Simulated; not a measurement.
## Calculated with an electronic-structure code: SbPd, vacancy hop by nudged elastic band

The input file (plane waves):

```yaml
crystal:
  lattice:
    - [4.11705206, 7.13094335, 0.0]
    - [-4.11705206, 7.13094335, 0.0]
    - [0.0, 0.0, 5.646535]
  atoms:
    - { symbol: Pd, position: [2.751e-05, -0.00104236, 2.166e-05] }
    - { symbol: Pd, position: [0.00319905, -0.00266295, 0.5025755] }
    - { symbol: Sb, position: [0.16978612, 0.16213949, 0.24843331] }
    - { symbol: Sb, position: [0.33604518, 0.33021239, 0.74897696] }
    - { symbol: Pd, position: [-0.00312347, 0.50004472, -0.00121455] }
    - { symbol: Pd, position: [0.00049399, 0.50169578, 0.50470749] }
    - { symbol: Sb, position: [0.33116175, 0.83323016, 0.74253613] }
    - { symbol: Pd, position: [0.50116554, 0.00148049, -0.00193923] }
    - { symbol: Pd, position: [0.49994284, -0.00325184, 0.4978381] }
    - { symbol: Sb, position: [0.66662454, 0.16547056, 0.24796834] }
    - { symbol: Sb, position: [0.83189718, 0.33607407, 0.74884902] }
    - { symbol: Pd, position: [0.50333404, 0.49844459, 6.587e-05] }
    - { symbol: Pd, position: [0.49609368, 0.50393181, 0.49920265] }
    - { symbol: Sb, position: [0.66888735, 0.65978401, 0.24808902] }
    - { symbol: Sb, position: [0.83149684, 0.83599823, 0.75236496] }
kpoints:
  mp_grid: { grid: [2, 2, 3] }
magnetization:
  spin_polarized: false
scf:
  occupations: { method: fermi_dirac, width: 0.05 }
hamiltonian:
  pseudopotentials: { kind: paw }
  xc: pbe
basis:
  ecutwfc: 420
neb:
  images: 3
  relax_end_points: true
  climbing: true
  f_tol: 0.1
  max_iterations: 40
  order_check: false
  final_atoms:
    - { symbol: Pd, position: [2.751e-05, -0.00104236, 2.166e-05] }
    - { symbol: Pd, position: [0.00319905, -0.00266295, 0.5025755] }
    - { symbol: Sb, position: [0.16978612, 0.16213949, 0.24843331] }
    - { symbol: Sb, position: [0.33604518, 0.33021239, 0.74897696] }
    - { symbol: Pd, position: [-0.00312347, 0.50004472, -0.00121455] }
    - { symbol: Pd, position: [0.00049399, 0.50169578, 0.50470749] }
    - { symbol: Sb, position: [0.33116175, 0.83323016, 0.74253613] }
    - { symbol: Pd, position: [0.50116554, 0.00148049, -0.00193923] }
    - { symbol: Pd, position: [0.49994284, -0.00325184, 0.4978381] }
    - { symbol: Sb, position: [0.66662454, 0.16547056, 0.24796834] }
    - { symbol: Sb, position: [0.83189718, 0.33607407, 0.74884902] }
    - { symbol: Pd, position: [0.50333404, 0.49844459, 6.587e-05] }
    - { symbol: Pd, position: [0.49609368, 0.50393181, 0.49920265] }
    - { symbol: Sb, position: [1.1622027, 0.66400274, 0.25394558] }
    - { symbol: Sb, position: [0.83149684, 0.83599823, 0.75236496] }
```

Launch command:

```bash
dft run input.yaml --threads 4 --pin off --max-ram 8192MiB --backend cpu --events-out ev --progress --plain --runs-dir out
```

Origin of the cell: a database entry, scaled a little.

The cell is 2×2×1 cells of SbPd with one Sb taken out; atom 14 (Sb) hops into the empty site, 4.08 Å away before the end points are relaxed. All atoms were shaken by about 0.02 Å first.

Output (shortened):

```
Warning: neb: disabling space-group detection — the band's intermediate images generally break the endpoint symmetry, so no spatial operation reduces the k-mesh or symmetrises the density, ex […]
Pseudopotentials: kind: paw
Pseudopotential: Pd, paw, valence charge 18, recommended cutoff 420 eV (normal), Pd.paw
Pseudopotential: Sb, paw, valence charge 15, recommended cutoff 420 eV (normal), Sb.paw
Functional definition: PBE
  exchange = pbe_x(kappa = kappa, mu = beta*pi^2/3)
  correlation = pbe_c(beta = beta)
parallel-image band execution: 3 concurrent image workers
NEB image 0
Crystal: 15 atoms, lattice volume = 331.547 Å³
Basis set: ecut = 420 eV, 6517 PW (Γ), exchange–correlation on 120×120×80 points (8 copies of the dense FFT grid, shifted against one another)
Bands: 150, of which v1, the nominal top of the filled ones, is band 125 counted from 1 (124 counted from 0)
[… 6 lines left out …]
Initial density: superposition of atomic densities (neutral atoms: chi_scale 0, normalization atom), corrected by the library's trained network
Functional: x = pbe(κ = 0.804, μ = 0.219515), c = pbe(β = 0.066725)
SCF iter   1: F=—  HF=-101179.488914 eV  Δρ=3.39e-3  dr2=4.57e-2  defer=18
SCF iter   2: F=—  HF=-101179.489894 eV  Δρ=2.24e-3  dr2=2.47e-2  defer=127
SCF iter   3: F=—  HF=-101179.484870 eV  Δρ=7.77e-4  dr2=3.70e-3  defer=127
SCF iter   4: F=—  HF=-101179.484113 eV  Δρ=1.76e-4  dr2=1.38e-4  defer=127
SCF iter   5: F=—  HF=-101179.484094 eV  Δρ=4.89e-5  dr2=1.52e-5  defer=127
SCF iter   6: F=—  HF=-101179.484361 eV  Δρ=1.25e-5  dr2=4.88e-7  defer=127
SCF iter   7: F=-101179.484362 eV  HF=-101179.484362 eV  Δρ=3.51e-6  dr2=5.67e-8
NEB iter   1: max|band force component| = 3.357e1 eV/Å  barrier→ = 14.8396 eV  barrier← = 14.8396 eV  Δτ_max = 0.2000 Å  (42 SCF iters)
NEB iter   2: max|band force component| = 1.148e1 eV/Å  barrier→ = 5.5344 eV  barrier← = 5.5344 eV  Δτ_max = 0.1741 Å  (25 SCF iters)
NEB iter   3: max|band force component| = 6.870e0 eV/Å  barrier→ = 3.6685 eV  barrier← = 3.6685 eV  Δτ_max = 0.1969 Å  (25 SCF iters)
NEB iter   4: max|band force component| = 2.866e0 eV/Å  barrier→ = 2.5131 eV  barrier← = 2.5131 eV  Δτ_max = 0.1991 Å  (23 SCF iters)
NEB iter   5: max|band force component| = 1.638e0 eV/Å  barrier→ = 2.2182 eV  barrier← = 2.2182 eV  Δτ_max = 0.2000 Å  (26 SCF iters)
NEB iter   6: max|band force component| = 4.028e-1 eV/Å  barrier→ = 2.0440 eV  barrier← = 2.0440 eV  CI = image 2  Δτ_max = 0.0480 Å  (25 SCF iters)
NEB iter   7: max|band force component| = 2.532e-1 eV/Å  barrier→ = 2.0136 eV  barrier← = 2.0137 eV  CI = image 2  Δτ_max = 0.0753 Å  (22 SCF iters)
NEB iter   8: max|band force component| = 8.221e-2 eV/Å  barrier→ = 1.9936 eV  barrier← = 1.9936 eV  CI = image 2  Δτ_max = 0.0654 Å  (24 SCF iters)
NEB iter   9: max|band force component| = 1.399e-1 eV/Å  barrier→ = 1.9790 eV  barrier← = 1.9791 eV  CI = image 2  Δτ_max = 0.0329 Å  (8 SCF iters)
NEB iter  10: max|band force component| = 1.402e-1 eV/Å  barrier→ = 1.9681 eV  barrier← = 1.9681 eV  CI = image 2  Δτ_max = 0.0330 Å  (21 SCF iters)
NEB iter  11: max|band force component| = 1.603e-1 eV/Å  barrier→ = 1.9553 eV  barrier← = 1.9553 eV  CI = image 2  Δτ_max = 0.0328 Å  (21 SCF iters)
NEB iter  12: max|band force component| = 1.814e-1 eV/Å  barrier→ = 1.9421 eV  barrier← = 1.9421 eV  CI = image 2  Δτ_max = 0.0650 Å  (21 SCF iters)
NEB iter  13: max|band force component| = 1.633e-1 eV/Å  barrier→ = 1.9151 eV  barrier← = 1.9152 eV  CI = image 2  Δτ_max = 0.1270 Å  (23 SCF iters)
NEB iter  14: max|band force component| = 1.225e-1 eV/Å  barrier→ = 1.8691 eV  barrier← = 1.8692 eV  CI = image 2  Δτ_max = 0.0975 Å  (24 SCF iters)
NEB iter  15: max|band force component| = 1.669e-1 eV/Å  barrier→ = 1.8571 eV  barrier← = 1.8572 eV  CI = image 2  Δτ_max = 0.0508 Å  (23 SCF iters)
NEB iter  16: max|band force component| = 4.948e-2 eV/Å  barrier→ = 1.8474 eV  barrier← = 1.8474 eV  CI = image 2  Δτ_max = 0.0000 Å  (21 SCF iters)
--- NEB band (5 images, 16 band iterations, 374 SCF iterations, 34 more in tests of the images' electronic states and relaxations of end points) ---
  forward barrier  = 1.847364 eV
  backward barrier = 1.847425 eV
  lagrangian_above_aufbau_ev (what the smearing adds, to first order; not taken off the barriers): saddle image -0.024277 eV, end points -0.043587 and -0.043560 eV
  climbing image's point = of an order that was not read
  energies are F+E_penalty+E_count in eV, relative to image 0
  image     s (Å)  Δ vs image 0  max|band force component| (eV/Å)
      0    0.0000      0.000000                                 —
      1    1.4236      0.902412                          4.606e-2
  *   2    2.8473      1.847364                          4.543e-2
      3    4.2881      0.923803                          4.948e-2
      4    5.7287     -0.000062                                 —
```

The converged band:

```
image  path over all atoms (Å)  ΔF (eV)  Sb x      y  z (Å)
    0                     0.00    0.000  0.00   9.51   1.41
    1                     1.42    0.902  0.16  10.26   1.57
    2                     2.85    1.847  0.48  11.59   1.42
    3                     4.29    0.924  1.48  12.55   1.25
    4                     5.73    0.000  2.06  13.07   1.41
```

Relaxed start, forces in eV/Å:

```xyz
15
Lattice="4.117 7.131 0.000 -4.117 7.131 0.000 0.000 0.000 5.647" Properties=species:S:1:pos:R:3:forces:R:3 pbc="T T T" image=0
Pd   -0.019    0.009   -0.010    0.004   -0.004    0.010
Pd   -0.004    0.001    2.820   -0.001    0.004   -0.007
Sb    0.006    2.373    1.409   -0.003    0.002   -0.001
Sb   -0.045    4.778    4.234   -0.013    0.008    0.004
Pd   -2.055    3.532   -0.009    0.000    0.007   -0.004
Pd   -2.053    3.551    2.818   -0.002   -0.007    0.007
Sb   -2.053    8.260    4.236   -0.003   -0.012   -0.002
Pd    2.062    3.565   -0.021    0.002   -0.005   -0.002
Pd    2.061    3.561    2.839    0.004    0.003    0.003
Sb    2.064    5.938    1.411   -0.004   -0.005   -0.002
Sb    2.063    8.315    4.219   -0.003    0.005   -0.005
Pd    0.028    7.142   -0.008   -0.001   -0.007   -0.002
Pd    0.013    7.132    2.820    0.004    0.003    0.003
Sb    0.001    9.505    1.411    0.004    0.002   -0.002
Sb    0.053   11.908    4.233    0.014    0.006    0.002
```

Highest image (2), forces in eV/Å:

```xyz
15
Lattice="4.117 7.131 0.000 -4.117 7.131 0.000 0.000 0.000 5.647" Properties=species:S:1:pos:R:3:forces:R:3 pbc="T T T" image=2
Pd   -0.300    0.111   -0.160    0.002   -0.008   -0.007
Pd    0.252   -0.166    2.664   -0.001    0.004   -0.006
Sb    0.239    2.236    1.409   -0.021    0.016    0.003
Sb   -0.002    4.828    4.743   -0.001    0.006    0.029
Pd   -1.917    3.027   -0.021    0.027    0.031   -0.016
Pd   -1.521    3.710    2.839   -0.008   -0.040    0.008
Sb   -2.056    8.314    4.228    0.016   -0.001   -0.001
Pd    2.320    3.423    0.147    0.004    0.003   -0.004
Pd    1.814    3.769    2.972    0.016    0.005    0.004
Sb    1.860    6.058    1.406   -0.013    0.007    0.004
Sb    1.991    8.282    3.721   -0.009    0.001   -0.030
Pd    0.166    7.535   -0.053   -0.004    0.011   -0.012
Pd   -0.265    6.781    2.870   -0.009   -0.001    0.011
Sb    0.483   11.586    1.416    0.024   -0.040    0.007
Sb    0.065   11.852    4.238   -0.022    0.007    0.009
```

Relaxed end, forces in eV/Å:

```xyz
15
Lattice="4.117 7.131 0.000 -4.117 7.131 0.000 0.000 0.000 5.647" Properties=species:S:1:pos:R:3:forces:R:3 pbc="T T T" image=4
Pd   -0.002   -0.007   -0.022    0.006    0.004    0.004
Pd    0.005   -0.006    2.839   -0.003    0.000   -0.001
Sb    0.001    2.370    1.408    0.003   -0.003    0.001
Sb    0.000    4.749    4.236    0.000    0.004    0.004
Pd   -2.042    3.565   -0.005    0.002    0.008    0.002
Pd   -2.039    3.572    2.823   -0.001   -0.002    0.000
Sb   -2.009    8.344    4.237    0.015    0.003   -0.003
Pd    2.045    3.572   -0.002   -0.004   -0.005   -0.001
Pd    2.041    3.571    2.825   -0.002   -0.003   -0.001
Sb    2.060    5.939    1.412    0.005    0.000    0.001
Sb    2.012    8.342    4.226   -0.013    0.008    0.004
Pd    0.005    7.111   -0.004   -0.005   -0.005   -0.002
Pd   -0.003    7.106    2.825    0.000   -0.001   -0.002
Sb    2.059   13.069    1.406   -0.003    0.000   -0.003
Sb    0.002   11.822    4.232    0.001   -0.009   -0.003
```

Barrier of this path: 1.85 eV forwards, 1.85 eV backwards, after 16 band iterations.

Caveats: no moments, though an odd count or open d shells may carry them; no spin-orbit coupling, though heavy elements are present; the k mesh is coarse if the cell is a metal; a small cell with a neutral vacancy and no spin, whose shape can make like sites unlike; the cell is held at a rescaled volume, and strain moves barriers; the hop was drawn among near neighbours and need not be the easiest path; few images and a loose tolerance, and neither the top nor the ends were tested for their order.

Time: 12 min on 4 threads of Arm Neoverse V1, with other jobs on the host, peak memory 2.2 GiB, from the program's own first density.
